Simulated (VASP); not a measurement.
Here is a VASP 6.6.1 calculation.

File POSCAR:

```
TiSi
1.0
    3.7989490000      0.0000000000      0.0000000000
    0.0000000000      1.8066970000      2.1394810000
    0.0000000000     -1.8066970000      2.1394810000
Ti Si
1 1
Direct
    0.0000000000      0.0448360000      0.0448360000
    0.5000000000      0.5566640000      0.5566640000
```

INCAR.step1

```
SYSTEM = TiSi
PREC = Accurate
ENCUT = 520
EDIFF = 1E-7
ISMEAR = -1
SIGMA = 0.05
LREAL = .FALSE.
LASPH = .TRUE.
NELM = 80
ALGO = Normal
ISIF = 2
LWAVE = .FALSE.
LCHARG = .TRUE.
LMAXMIX = 4
GGA = AM
NBANDS = 15
```

Contents of KPOINTS.step1:

```
Automatic mesh
0
G
  7 10 10
  0 0 0
```

INCAR.step2

```
SYSTEM = TiSi
PREC = Accurate
ENCUT = 520
EDIFF = 1E-7
ISMEAR = 0
SIGMA = 0.05
LREAL = .FALSE.
LASPH = .TRUE.
NELM = 80
ALGO = Normal
ISIF = 2
LWAVE = .FALSE.
LCHARG = .FALSE.
LMAXMIX = 4
GGA = AM
NBANDS = 15
ICHARG = 11
```

The input KPOINTS.step2:

```
path GXSRAZGYX1A1TY,ZT
20
line-mode
reciprocal
 0.0000000000  0.0000000000  0.0000000000  G
 0.0000000000  0.4282763720 -0.4282763720  X

 0.0000000000  0.4282763720 -0.4282763720  X
 0.0000000000  0.0000000000 -0.5000000000  S

 0.0000000000  0.0000000000 -0.5000000000  S
-0.5000000000  0.0000000000 -0.5000000000  R

-0.5000000000  0.0000000000 -0.5000000000  R
-0.5000000000  0.4282763720 -0.4282763720  A

-0.5000000000  0.4282763720 -0.4282763720  A
-0.5000000000  0.0000000000  0.0000000000  Z

-0.5000000000  0.0000000000  0.0000000000  Z
 0.0000000000  0.0000000000  0.0000000000  G

 0.0000000000  0.0000000000  0.0000000000  G
 0.0000000000 -0.5000000000 -0.5000000000  Y

 0.0000000000 -0.5000000000 -0.5000000000  Y
 0.0000000000 -0.4282763720 -0.5717236280  X1

 0.0000000000 -0.4282763720 -0.5717236280  X1
-0.5000000000 -0.4282763720 -0.5717236280  A1

-0.5000000000 -0.4282763720 -0.5717236280  A1
-0.5000000000 -0.5000000000 -0.5000000000  T

-0.5000000000 -0.5000000000 -0.5000000000  T
 0.0000000000 -0.5000000000 -0.5000000000  Y

-0.5000000000  0.0000000000  0.0000000000  Z
-0.5000000000 -0.5000000000 -0.5000000000  T
```

Potentials or basis: VASP PAW PBE potentials, release 64 (Ti_sv, Si).

Command:

```sh
$ cat potpaw_PBE.64/Ti_sv/POTCAR potpaw_PBE.64/Si/POTCAR > POTCAR
$ cp INCAR.step1 INCAR
$ cp KPOINTS.step1 KPOINTS
$ mpirun -np 1 vasp_std > vasp.out
$ cp INCAR.step2 INCAR
$ cp KPOINTS.step2 KPOINTS
$ mpirun -np 1 vasp_std > vasp.out
```

Task: Predict the band gap along the path.

Result: None (metal or under the smearing width).

Levels at the corners of the path, in eV from the Fermi level:
```csv
point,band 6,band 7,band 8,band 9,band 10,band 11
Γ,-2.35,-1.54,-1.01,1.68,2.38,2.85
X,-3.62,-2.84,-0.73,-0.63,-0.02,3.52
X,-3.62,-2.84,-0.73,-0.63,-0.02,3.52
S,-6.25,-2.75,-0.81,1.74,2.33,4.29
S,-6.25,-2.75,-0.81,1.74,2.33,4.29
R,-4.70,-2.55,-1.67,1.45,1.83,1.90
R,-4.70,-2.55,-1.67,1.45,1.83,1.90
A,-4.60,-3.59,-1.85,1.89,2.11,2.62
A,-4.60,-3.59,-1.85,1.89,2.11,2.62
Z,-6.41,-0.70,0.62,0.65,1.76,2.94
Z,-6.41,-0.70,0.62,0.65,1.76,2.94
Γ,-2.35,-1.54,-1.01,1.68,2.38,2.85
Γ,-2.35,-1.54,-1.01,1.68,2.38,2.85
Y,-3.77,-1.30,-1.27,-0.82,-0.21,3.00
Y,-3.77,-1.30,-1.27,-0.82,-0.21,3.00
X1,-3.62,-2.84,-0.73,-0.63,-0.02,3.52
X1,-3.62,-2.84,-0.73,-0.63,-0.02,3.52
A1,-4.60,-3.59,-1.85,1.89,2.11,2.62
A1,-4.60,-3.59,-1.85,1.89,2.11,2.62
T,-3.75,-3.20,-3.07,2.16,2.49,2.76
T,-3.75,-3.20,-3.07,2.16,2.49,2.76
Y,-3.77,-1.30,-1.27,-0.82,-0.21,3.00
Z,-6.41,-0.70,0.62,0.65,1.76,2.94
T,-3.75,-3.20,-3.07,2.16,2.49,2.76
```

Caveat: the log is that of the step along the path at fixed density, whose energy, stress, charges and moments have no meaning.

The AM05 band structure behind this (2 atoms in its input) needed 73 s (wall time) on one MPI rank of Intel Xeon Platinum 8375C (Ice Lake). The host was shared, so the time is rough.
